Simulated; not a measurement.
Crystal: LaP.

```
La P
1.0
     0.00000    3.01250    3.01250
     3.01250    0.00000    3.01250
     3.01250    3.01250    0.00000
La P
1 1
Cartesian
  0.0000 0.0000 0.0000
  3.0125 3.0125 3.0125
```

| Property | Result |
| --- | --- |
| Program | unnamed code |
| Task | relaxation of cell and atoms |
| Functional | PBEsol |
| Dispersion | D4 |
| Potentials or basis | built-in PAW |
| Cutoff | 420 eV (not typed: the program's choice for these potentials) |
| k mesh | 8 × 8 × 8 |
| Occupations | fermi-dirac, width 0.05 eV |
| Spin | no spin polarisation |

At the start: volume 27.34 Å³/atom.

Q: How do energy, volume and symmetry change on relaxing?

A: It ends after 4 steps and the volume is 26.28 Å³/atom (-3.9 %); space group Fm-3m (No. 225, to 0.05 Å).

Step by step:
```
step  energy change (eV)  largest force (eV/Å)  volume (Å³)
   1              0.0000                0.0000        54.68
   2             -0.0199                0.0000        52.69
   3             -0.0200                0.0000        52.55
   4             -0.0199                0.0000        52.55
```

Final structure:
```yaml
crystal:
  lattice:
    - [0.00000, 2.97295, 2.97295]
    - [2.97295, 0.00000, 2.97295]
    - [2.97295, 2.97295, 0.00000]
  atoms:
    - { symbol: La, position: [0.00000, 0.00000, 0.00000] }
    - { symbol: P, position: [0.50000, 0.50000, 0.50000] }
```

Caveat: the plane-wave basis is chosen anew once the cell has moved, so the energies of steps on either side of that aren't comparable; the PAW data sets come from PBE, with cores solved anew for the run's functional, which leaves a small shift of forces and pressure.

The PBEsol+D4 cell relaxation behind this (2 atoms in its input) took 2 s on 2 threads of Intel Xeon 6975P-C (Granite Rapids), with a peak memory of 0.38 GiB. Command: `dft run input.yaml --threads 2 --pin off --max-ram 5632MiB --backend cpu --events-out ev --progress --plain --runs-dir out`. The host was shared, so the time is rough. The program was a development build.
